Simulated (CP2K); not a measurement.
# Mg3Sb2 (P-3m1) in CP2K: further runs

The runs below take Mg3Sb2 through band structure, with PBE, LDA, PBEsol, r2SCAN.

All numbers are computed with CP2K 2026.2; they aren't measurements. Logs are shortened: lines on timing, memory, paths and dates and some standing lists are left out, and cuts for length are marked.

**1. The crystal as given**

The structure is trigonal, space group P-3m1 (No. 164). Conventional cell: a = 4.582 Å, b = 4.582 Å, c = 7.244 Å, α = 90.00°, β = 90.00°, γ = 120.00°. Around Sb (site symmetry 3m) lie 7 Mg at 2.82 to 3.15 Å. Around Mg (site symmetry -3m) lie 6 Sb at 3.15 Å. Mg (site symmetry 3m) has 4 Sb at 2.82 to 2.86 Å as nearest neighbours.

**2. Band structure, PBE**

Input file mg3sb2_bands.inp:

```
&GLOBAL
  PROJECT mg3sb2_bands
  RUN_TYPE ENERGY_FORCE
  PRINT_LEVEL LOW
&END GLOBAL
&FORCE_EVAL
  METHOD QS
  STRESS_TENSOR ANALYTICAL
  &DFT
    BASIS_SET_FILE_NAME BASIS_MOLOPT_UZH
    POTENTIAL_FILE_NAME POTENTIAL_UZH
    &MGRID
      CUTOFF 1400
      REL_CUTOFF 60
      NGRIDS 5
    &END MGRID
    &QS
      METHOD GPW
      EPS_DEFAULT 1.0E-9
    &END QS
    &KPOINTS
      SCHEME MONKHORST-PACK 7 7 4
      GAMMA_CENTERED T
      SYMMETRY T
      SYMMETRY_BACKEND SPGLIB
    &END KPOINTS
    &SCF
      SCF_GUESS ATOMIC
      EPS_SCF 1.0E-6
      MAX_SCF 100
      ADDED_MOS 16
      CHOLESKY OFF
      EPS_EIGVAL 1.0E-7
      &DIAGONALIZATION ON
        ALGORITHM STANDARD
      &END DIAGONALIZATION
      &MIXING ON
        METHOD BROYDEN_MIXING
        ALPHA 0.4
        BETA 1.5
        NBUFFER 8
      &END MIXING
      &SMEAR ON
        METHOD FERMI_DIRAC
        ELECTRONIC_TEMPERATURE [K] 116.045
      &END SMEAR
    &END SCF
    &XC
      &XC_FUNCTIONAL PBE
      &END XC_FUNCTIONAL
    &END XC
    &PRINT
      &KPOINTS ON
      &END KPOINTS
      &MULLIKEN ON
      &END MULLIKEN
      &MO ON
        ENERGIES T
        OCCUPATION_NUMBERS T
        &EACH
          QS_SCF 0
        &END EACH
        ADD_LAST NUMERIC
      &END MO
      &LOWDIN ON
      &END LOWDIN
      &HIRSHFELD ON
        SHAPE_FUNCTION DENSITY
      &END HIRSHFELD
      &BAND_STRUCTURE
        FILE_NAME bands.bs
        ADDED_MOS 4
        &KPOINT_SET
          UNITS B_VECTOR
          NPOINTS 8
          SPECIAL_POINT GAMMA 0.00000000 0.00000000 0.00000000
          SPECIAL_POINT M 0.50000000 0.00000000 0.00000000
          SPECIAL_POINT K 0.33333333 0.33333333 0.00000000
          SPECIAL_POINT GAMMA 0.00000000 0.00000000 0.00000000
          SPECIAL_POINT A 0.00000000 0.00000000 0.50000000
          SPECIAL_POINT L 0.50000000 0.00000000 0.50000000
          SPECIAL_POINT H 0.33333333 0.33333333 0.50000000
          SPECIAL_POINT A 0.00000000 0.00000000 0.50000000
        &END KPOINT_SET
        &KPOINT_SET
          UNITS B_VECTOR
          NPOINTS 8
          SPECIAL_POINT L 0.50000000 0.00000000 0.50000000
          SPECIAL_POINT M 0.50000000 0.00000000 0.00000000
        &END KPOINT_SET
        &KPOINT_SET
          UNITS B_VECTOR
          NPOINTS 8
          SPECIAL_POINT K 0.33333333 0.33333333 0.00000000
          SPECIAL_POINT H 0.33333333 0.33333333 0.50000000
        &END KPOINT_SET
      &END BAND_STRUCTURE
    &END PRINT
  &END DFT
  &SUBSYS
    &CELL
      A 4.5820000000 0.0000000000 0.0000000000
      B -2.2910000000 3.9681284001 0.0000000000
      C 0.0000000000 0.0000000000 7.2440000000
      PERIODIC XYZ
    &END CELL
    &COORD
      SCALED
      Sb  0.6666666667 0.3333333333 0.7650000000
      Sb  0.3333333333 0.6666666667 0.2350000000
      Mg  0.0000000000 0.0000000000 0.0000000000
      Mg  0.6666666667 0.3333333333 0.3700000000
      Mg  0.3333333333 0.6666666667 0.6300000000
    &END COORD
    &KIND Sb
      BASIS_SET TZVP-MOLOPT-PBE-GTH-q5
      POTENTIAL GTH-PBE-q5
    &END KIND
    &KIND Mg
      BASIS_SET TZVP-MOLOPT-PBE-GTH-q10
      POTENTIAL GTH-PBE-q10
    &END KIND
    &PRINT
      &ATOMIC_COORDINATES ON
      &END ATOMIC_COORDINATES
      &CELL ON
      &END CELL
    &END PRINT
  &END SUBSYS
  &PRINT
    &FORCES ON
    &END FORCES
    &STRESS_TENSOR ON
    &END STRESS_TENSOR
  &END PRINT
&END FORCE_EVAL
```

Potentials or basis: POTENTIAL_UZH Sb GTH-PBE-q5, Mg GTH-PBE-q10; TZVP-MOLOPT-PBE-GTH basis.

On the command line:

```console
OMP_NUM_THREADS=1 mpirun -n 3 cp2k.psmp -i mg3sb2_bands.inp -o mg3sb2_bands.out
```

mg3sb2_bands.out:

```text

 CP2K| version string:                                       CP2K version 2026.2
 CP2K| Input file name                                          mg3sb2_bands.inp

 GLOBAL| Force Environment number                                              1
 GLOBAL| Basis set file name                                    BASIS_MOLOPT_UZH
 GLOBAL| Potential file name                                       POTENTIAL_UZH
 GLOBAL| MM Potential file name                                     MM_POTENTIAL
 GLOBAL| Coordinate file name                                      __STD_INPUT__
 GLOBAL| Method name                                                        CP2K
 GLOBAL| Project name                                               mg3sb2_bands
 GLOBAL| Run type                                                   ENERGY_FORCE
 GLOBAL| FFT library                                                       FFTW3
[... 6 lines left out ...]
 GLOBAL| Total number of message passing processes                             3
 GLOBAL| Number of threads for this process                                    1
 GLOBAL| CPU model name                                 Intel(R) Xeon(R) 6975P-C

 CELL| Volume [angstrom^3]:                                           131.710150
 CELL| Vector a [angstrom]:       4.582     0.000     0.000   |a| =     4.582000
 CELL| Vector b [angstrom]:      -2.291     3.968     0.000   |b| =     4.582000
 CELL| Vector c [angstrom]:       0.000     0.000     7.244   |c| =     7.244000
 CELL| Angle (b,c), alpha [degree]:                                    90.000000
 CELL| Angle (a,c), beta  [degree]:                                    90.000000
 CELL| Angle (a,b), gamma [degree]:                                   120.000000
 CELL| Numerically orthorhombic:                                              NO
 CELL| Periodicity                                                           XYZ

 CELL_REF| Volume [angstrom^3]:                                       131.710150
 CELL_REF| Vector a [angstrom     4.582     0.000     0.000   |a| =     4.582000
 CELL_REF| Vector b [angstrom    -2.291     3.968     0.000   |b| =     4.582000
 CELL_REF| Vector c [angstrom     0.000     0.000     7.244   |c| =     7.244000
 CELL_REF| Angle (b,c), alpha [degree]:                                90.000000
 CELL_REF| Angle (a,c), beta  [degree]:                                90.000000
 CELL_REF| Angle (a,b), gamma [degree]:                               120.000000
 CELL_REF| Numerically orthorhombic:                                          NO
 CELL_REF| Periodicity                                                       XYZ

[... 9 lines left out ...]

  Total number of            - Atomic kinds:                                   2
                             - Atoms:                                          5
                             - Shell sets:                                     5
                             - Shells:                                        32
                             - Primitive Cartesian functions:                 29
                             - Cartesian basis functions:                     66
                             - Spherical basis functions:                     64

  Maximum angular momentum of- Orbital basis functions:                        2
                             - Local part of the GTH pseudopotential:          2
                             - Non-local part of the GTH pseudopotential:      4

 MODULE QUICKSTEP: ATOMIC COORDINATES IN ANGSTROM

   Atom Kind Element         X             Y             Z       Z(eff)     Mass
      1    1 Sb   51      2.291000      1.322709      5.541660   5.0000 121.7600
      2    1 Sb   51     -0.000000      2.645419      1.702340   5.0000 121.7600
      3    2 Mg   12      0.000000      0.000000      0.000000  10.0000  24.3050
      4    2 Mg   12      2.291000      1.322709      2.680280  10.0000  24.3050
      5    2 Mg   12     -0.000000      2.645419      4.563720  10.0000  24.3050

 SCF PARAMETERS         Density guess:                                    ATOMIC
[... 9 lines left out ...]
                        --------------------------------------------------------
                        level_shift [a.u.]:                             0.000000
                        added MOs                                        16    0
                        --------------------------------------------------------
                        Mixing method:                            BROYDEN_MIXING
                                                charge density mixing in g-space
[... 78 lines left out ...]
    15 Broy./Diag. 0.40E+00    1.8     0.00000336      -201.0944870382  9.37E-06
    16 Broy./Diag. 0.40E+00    2.0     0.00000163      -201.0944750404  1.20E-05
    17 Broy./Diag. 0.40E+00    1.7     0.00000074      -201.0944716201  3.42E-06

  *** SCF run converged in    17 steps ***

  Electronic density on regular grids:        -39.9999995380        0.0000004620
  Core density on regular grids:               39.9999999660       -0.0000000340
  Total charge density on r-space grids:        0.0000004280
  Total charge density g-space grids:           0.0000004280

  Overlap energy of the core charge distribution:               0.00000000000000
  Self energy of the core charge distribution:               -463.10837639097053
  Core Hamiltonian energy:                                    134.58795171403514
  Hartree energy:                                             156.10956298987534
  Exchange-correlation energy:                                -28.68360993289011
  Electronic entropic energy:                                  -0.00000000012801
  Fermi energy:                                                 0.18131274835862

  Total energy:                                              -201.09447162007814
  Total energy (extrapolated to T->0):                       -201.09447162001413

 MO| EIGENVALUES AND OCCUPATION NUMBERS FOR K POINT 1
 MO|
 MO|  Index      Eigenvalue [a.u.]        Eigenvalue [eV]             Occupation
 MO|      1              -2.660604             -72.398713               2.000000
 MO|      2              -2.632029             -71.621156               2.000000
 MO|      3              -2.632018             -71.620862               2.000000
 MO|      4              -1.439764             -39.177963               2.000000
 MO|      5              -1.439536             -39.171774               2.000000
 MO|      6              -1.439527             -39.171524               2.000000
[... 587 lines left out ...]
 MO|     35               0.675451              18.379951               0.000000
 MO|     36               0.681879              18.554880               0.000000
 MO| Sum:                                                              40.000000
 MO| E(Fermi):            0.181313 a.u.          4.933771 eV
 MO| Band gap:            0.095709 a.u.          2.604386 eV

 [... the levels of further k-points ...]

 !-----------------------------------------------------------------------------!
                     Mulliken Population Analysis

 #  Atom  Element  Kind  Atomic population                           Net charge
       1     Sb       1          6.365252                             -1.365252
       2     Sb       1          6.365268                             -1.365268
       3     Mg       2          9.125551                              0.874449
       4     Mg       2          9.071964                              0.928036
       5     Mg       2          9.071965                              0.928035
 # Total charge                             40.000000                 -0.000000

 !-----------------------------------------------------------------------------!

 !-----------------------------------------------------------------------------!
                           Hirshfeld Charges

  #Atom  Element  Kind  Ref Charge     Population                    Net charge
      1       Sb     1       5.000          5.314                        -0.314
      2       Sb     1       5.000          5.314                        -0.314
      3       Mg     2      10.000          9.725                         0.275
      4       Mg     2      10.000          9.823                         0.177
      5       Mg     2      10.000          9.823                         0.177

  Total Charge                                                           -0.000
 !-----------------------------------------------------------------------------!

 LOWDIN POPULATION ANALYSIS

 #  Atom  Element  Kind  Atomic population                           Net charge
       1     Sb       1          5.416946                             -0.416946
       2     Sb       1          5.416949                             -0.416949
       3     Mg       2          9.624263                              0.375737
       4     Mg       2          9.770921                              0.229079
       5     Mg       2          9.770921                              0.229079
 # Total charge                             40.000000                  0.000000

 KPOINTS| Band Structure Calculation
 KPOINTS| Number of k-point sets                                               3
 KPOINTS| Number of added MOs/bands                                            4
 KPOINTS| Number of k-points in set    1                                      57
 KPOINTS| In units of b-vector [2pi/Bohr]
 KPOINTS| Special point     1       GAMMA     0.000000     0.000000     0.000000
 KPOINTS| Special point     2           M     0.500000     0.000000     0.000000
 KPOINTS| Special point     3           K     0.333333     0.333333     0.000000
 KPOINTS| Special point     4       GAMMA     0.000000     0.000000     0.000000
 KPOINTS| Special point     5           A     0.000000     0.000000     0.500000
 KPOINTS| Special point     6           L     0.500000     0.000000     0.500000
 KPOINTS| Special point     7           H     0.333333     0.333333     0.500000
 KPOINTS| Special point     8           A     0.000000     0.000000     0.500000
 KPOINTS| Number of k-points in set    2                                       9
 KPOINTS| In units of b-vector [2pi/Bohr]
 KPOINTS| Special point     1           L     0.500000     0.000000     0.500000
 KPOINTS| Special point     2           M     0.500000     0.000000     0.000000
 KPOINTS| Number of k-points in set    3                                       9
 KPOINTS| In units of b-vector [2pi/Bohr]
 KPOINTS| Special point     1           K     0.333333     0.333333     0.000000
 KPOINTS| Special point     2           H     0.333333     0.333333     0.500000

 ENERGY| Total FORCE_EVAL ( QS ) energy [hartree]           -201.094473671035331

 FORCES| Atomic forces [hartree/bohr]
 FORCES|   Atom     x               y               z               |f|
 FORCES|      1  3.77375465E-07 -2.86903695E-07  1.15621312E-02   1.15621312E-02
 FORCES|      2 -3.84847997E-07  2.72313048E-07 -1.15618699E-02   1.15618699E-02
 FORCES|      3  6.12121641E-09 -1.90265219E-08 -2.08585690E-07   2.09541089E-07
 FORCES|      4 -3.78010440E-06  2.13121345E-06  2.06719425E-04   2.06764967E-04
 FORCES|      5  3.78108322E-06 -2.09680024E-06 -2.06767492E-04   2.06812691E-04
 FORCES| Sum    -3.72494608E-10  7.96042997E-10  4.62653174E-09
 FORCES| Total atomic force                                       4.70927093E-09

 STRESS| Analytical stress tensor [bar]
 STRESS|                        x                   y                   z
 STRESS|      x        1.80010164714E+04  -6.71469420750E+01   2.53172275971E+00
 STRESS|      y       -6.71469420750E+01   1.79227116395E+04  -1.43703840218E+00
 STRESS|      z        2.53172275971E+00  -1.43703840218E+00   2.60524436022E+04
 STRESS| 1/3 Trace                                             2.06587239044E+04
 STRESS| Determinant                                           8.40510482225E+12

 STRESS| Eigenvectors and eigenvalues of the analytical stress tensor [bar]
 STRESS|                        1                   2                   3
 STRESS| Eigenvalues   1.78841361743E+04   1.80395908789E+04   2.60524446598E+04
 STRESS|      x           0.498140898517      0.867096041628      0.000315939839
 STRESS|      y           0.867096099185     -0.498140866226     -0.000179372766
 STRESS|      z          -0.000001849129     -0.000363303113      0.999999934004
```

It took 30 s on 3 MPI ranks of Intel Xeon 6975P-C (Granite Rapids), shared host.

Results:

```yaml
Free_energy: -5472.0589 eV
Pressure: 2.1 GPa
Largest_force: 0.595 eV/Å
Band_gap_on_the_k_mesh: 0.29 eV, indirect (least direct gap 1.08 eV)
Band_gap_along_the_path: 0.29 eV, indirect (least direct gap 1.08 eV)
Mulliken_charges: Sb -1.37; Mg +0.87, +0.93 e
Hirshfeld_charges: Sb -0.31; Mg +0.28, +0.18 e
```

Forces in eV/Å, atoms in the order of the input:
```
Sb   0.000  0.000  0.595
Sb   0.000  0.000 -0.595
Mg   0.000  0.000  0.000
Mg   0.000  0.000  0.011
Mg   0.000  0.000 -0.011
```

Levels at the corners of the path, in eV from the valence-band top:
```csv
point,band 17,band 18,band 19,band 20,band 21,band 22,band 23,band 24
Γ,-1.04,-0.31,-0.31,0.00,1.08,1.29,3.34,3.34
M,-3.23,-2.28,-2.23,-0.82,0.58,2.09,2.86,3.25
K,-3.59,-2.54,-2.54,-2.48,0.31,4.69,4.69,5.66
Γ,-1.04,-0.31,-0.31,0.00,1.08,1.29,3.34,3.34
A,-0.79,-0.79,-0.57,-0.57,1.87,1.96,2.85,2.85
L,-1.72,-1.70,-1.66,-1.49,0.43,1.80,1.89,3.26
H,-3.88,-3.40,-0.97,-0.97,2.09,2.09,2.48,3.51
A,-0.79,-0.79,-0.57,-0.57,1.87,1.96,2.85,2.85
L,-1.72,-1.70,-1.66,-1.49,0.43,1.80,1.89,3.26
M,-3.23,-2.28,-2.23,-0.82,0.58,2.09,2.86,3.25
K,-3.59,-2.54,-2.54,-2.48,0.31,4.69,4.69,5.66
H,-3.88,-3.40,-0.97,-0.97,2.09,2.09,2.48,3.51
```

Caveat: Mulliken charges move with the basis; spin-orbit coupling is left out, which moves the levels of the heavy elements; the basis of atomic orbitals isn't converged, which shifts pressures, moduli and gaps.

(Continued in part 2 of 2.)
